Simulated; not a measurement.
Before relaxation, clean slab, lower half held (ZrO2, Fm-3m (No. 225), (1 1 0) face):

```
CELL_PARAMETERS angstrom
3.59877 0.00000 0.00000
0.00000 5.08944 0.00000
0.00000 0.00000 24.19755
ATOMIC_POSITIONS crystal
Zr 0.50000 0.50000 0.35128
O 0.00000 0.75000 0.35128
O 0.00000 0.25000 0.35128
Zr 0.00000 0.00000 0.42564
O 0.50000 0.25000 0.42564
O 0.50000 0.75000 0.42564
Zr 0.50000 0.50000 0.50000
O 0.00000 0.75000 0.50000
O 0.00000 0.25000 0.50000
Zr 0.00000 0.00000 0.57436
O 0.50000 0.25000 0.57436
O 0.50000 0.75000 0.57436
Zr 0.50000 0.50000 0.64872
O 0.00000 0.75000 0.64872
O 0.00000 0.25000 0.64872
```

Computed with DFT r2SCAN, scalar-relativistic, plane waves, PAW. Cutoff 500 eV; k points 7×5×1 on the computed 15-atom cell (Γ-centred); Gaussian smearing, width 0.05 eV; no spin polarisation. A dipole correction removes the field between periodic images along c.

Atoms 1, 2, 3, 4, 5, 6 (counted from 1) are held. The cell is fixed. Force threshold 0.03 eV/Å.

Q: Where does it end?

A: The energy falls by 0.746 eV in 5 steps, to:

```
CELL_PARAMETERS angstrom
3.59877 0.00000 0.00000
0.00000 5.08944 0.00000
0.00000 0.00000 24.19755
ATOMIC_POSITIONS crystal
Zr 0.50000 0.50000 0.35128
O 0.00000 0.75000 0.35128
O 0.00000 0.25000 0.35128
Zr 0.00000 0.00000 0.42564
O 0.50000 0.25000 0.42564
O 0.50000 0.75000 0.42564
Zr 0.50000 0.50000 0.49736
O 0.00000 0.74930 0.50013
O 0.00000 0.25070 0.50013
Zr 0.00000 0.00000 0.58201
O 0.50000 0.24821 0.57443
O 0.50000 0.75179 0.57443
Zr 0.50000 0.50000 0.63936
O 0.00000 0.74069 0.64982
O 0.00000 0.25931 0.64982
```

The reference crystal is the fluorite-type form of ZrO2, which isn't its usual structure.

Cost: 1 run of about 7.9 core-minutes, on Arm Neoverse V2 (shared hosts).